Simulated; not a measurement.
The system is ZnF2.

```
Zn F
1.0
     4.70480    0.00000    0.00000
     0.00000    4.70480    0.00000
     0.00000    0.00000    3.13380
Zn F
2 4
Cartesian
  2.3524 2.3524 1.5669
  0.0000 0.0000 0.0000
  3.7751 0.9297 1.5669
  3.2821 3.2821 0.0000
  0.9297 3.7751 1.5669
  1.4227 1.4227 0.0000
```

Base run:

| Item | Value |
| --- | --- |
| Program | unnamed code |
| Functional | LDA |
| Potentials or basis | all-electron LAPW, scalar-relativistic |
| Cutoff | 390 eV (chosen from the basis error) |
| Basis error allowed | 0.002 eV/atom |
| k mesh | 6 × 6 × 9 |
| Occupations | fermi-dirac, width 0.05 eV |
| Spin | no spin polarisation |

Its results: band gap on the k mesh 3.35 eV, direct; pressure -5.8 GPa; largest force 0.115 eV/Å.

**Question.** The run is repeated on the same cell with these changes: functional from LDA to PBE. What comes out?

**Answer.** Band gap on the k mesh 3.58 eV, direct; pressure 5.8 GPa; largest force 0.020 eV/Å.

PBE binds less tightly than LDA, so the same cell stands under more pressure.

Wall-clock times with 6 atoms in the input: LDA band structure, 29 s; PBE band structure, 30 s. They ran on 4 threads of Arm Neoverse V1. This isn't a like-for-like benchmark. The hosts were shared, and the program was a development build.
